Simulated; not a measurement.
**Relaxing Zr₂Rh**

Computed with an electronic-structure code, DFT PBE, scalar-relativistic, plane waves, PAW. Cutoff 420 eV, Γ-centred k mesh, Gaussian smearing, no spin polarisation in the final step.

The start is a database structure of Zr₂Rh, space group I4/mcm (No. 140).

```
Zr Rh
1.0
    -3.24800    3.24800    2.80250
     3.24800   -3.24800    2.80250
     3.24800    3.24800   -2.80250
Zr Rh
4 2
Direct
  0.66670 0.16670 0.83340
  0.16670 0.33330 0.50000
  0.33330 0.83330 0.16660
  0.83330 0.66670 0.50000
  0.25000 0.25000 0.00000
  0.75000 0.75000 0.00000
```

Steps on the 10×10×10 mesh (6 atoms). 4 of 6 steps are shown, and the free energy counts from the last. Trial steps that were taken back and renewals of the plane-wave basis can be among the rows.

```tsv
step	ΔF (meV/atom)	V (Å³/atom)	P (GPa)	largest force component (eV/Å)
1	2.6	19.71	2.15	0.119
2	10.8	20.48	-3.81	0.240
3	0.1	19.99	-0.16	0.002
6	0.0	19.96	0.00	0.000
```

A final relaxation ran on a 10×10×10 mesh. The relaxed crystal, I4/mcm (No. 140):

```cif
data_structure
_symmetry_space_group_name_H-M 'I4/mcm'
_symmetry_Int_Tables_number 140
_cell_length_a 6.5239
_cell_length_b 6.5239
_cell_length_c 5.6273
_cell_angle_alpha 90.000
_cell_angle_beta 90.000
_cell_angle_gamma 90.000
_cell_volume 239.50
loop_
_atom_site_label
_atom_site_type_symbol
_atom_site_symmetry_multiplicity
_atom_site_Wyckoff_symbol
_atom_site_fract_x
_atom_site_fract_y
_atom_site_fract_z
_atom_site_occupancy
Zr1 Zr 8 h 0.16478 0.66478 0.00000 1
Rh1 Rh 4 a 0.00000 0.00000 0.25000 1
```

* Volume per atom: 19.96 Å³
* Density: 7.91 g/cm³
* Energy over the elements: -0.56 eV/atom
* Gap on the 10×10×10 mesh: 0 eV (a metal)

Energies over the elements count from the elements' standard structures at the same level, with no empirical corrections.

The final run used a 10×10×10 mesh on its 6-atom cell and 0.10 eV smearing. The k mesh leaves about 4 meV/atom of noise in metals.

Symmetry constrained the relaxation, so the result can be a saddle point.

Cost: 2 runs of about 3.1 core-minutes in all, on Intel Xeon Platinum 8375C (Ice Lake) (shared hosts).